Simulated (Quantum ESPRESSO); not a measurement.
Runs of Quantum ESPRESSO 7.5 on TiMo. The structure is orthorhombic, space group Cmmm (No. 65). Conventional cell: a = 3.187 Å, b = 4.721 Å, c = 4.251 Å, α = 90.00°, β = 90.00°, γ = 90.00°. Mo (site symmetry mmm) is surrounded by 4 Ti at 2.66 Å and 4 Mo at 2.85 Å. Ti (site symmetry mmm) is surrounded by 4 Mo at 2.66 Å and 4 Ti at 2.85 Å. The cell comes from a database or a generator and needn't be the stable form of this composition.

```csv
level,cell,cutoff (eV),most ionic steps,forc conv thr,etot conv thr,ion dynamics,cell dynamics,gap on the mesh (eV),pressure (GPa),relaxed volume (Å³/atom)
PBEsol,relaxed to 0.3 kbar,707,40,0.0004 Ry/bohr,1e-05 Ry,bfgs,bfgs,none,0.0,-
PBEsol+D4,relaxed,612,-,-,-,-,-,none,0.1,15.18
PBEsol,relaxed to 10 GPa,707,40,0.0004 Ry/bohr,1e-05 Ry,bfgs,bfgs,none,9.9,-
PBEsol,relaxed to 20 GPa,707,40,0.0004 Ry/bohr,1e-05 Ry,bfgs,bfgs,none,19.9,-
PBEsol,relaxed,612,-,-,-,-,-,none,0.2,(a)
PBEsol,relaxed to 2 GPa,707,40,0.0004 Ry/bohr,1e-05 Ry,bfgs,bfgs,none,2.0,-
PBEsol+D3,relaxed,612,-,-,-,-,-,none,0.0,14.96
PBEsol+D3(BJ),relaxed,612,-,-,-,-,-,none,0.1,14.92
```

Alike in all rows: task relaxation of cell and atoms; potentials or basis GBRV 1.5 PBEsol; no spin polarisation; k mesh 10 × 10 × 6; smearing fermi-dirac 0.05 eV.

Q: Estimate the missing entries.

A: (a) 15.35.

Caveats: pairwise dispersion overbinds metals, which lowers pressure and volume (some runs).

A k mesh can miss the band edges, and the runs leave out spin-orbit coupling on Mo.

A gap of «none» marks a metal or a gap under the smearing width.

Wall-clock times with 2 atoms in the input: PBEsol cell relaxation (5 runs), 2.7 to 13 min each; PBEsol+D3 cell relaxation, 3.9 min; PBEsol+D3(BJ) cell relaxation, 12 min; PBEsol+D4 cell relaxation, 12 min. They ran on 2 MPI ranks of Arm Neoverse V2. Each time covers all that its run computed. The hosts were shared with other jobs.
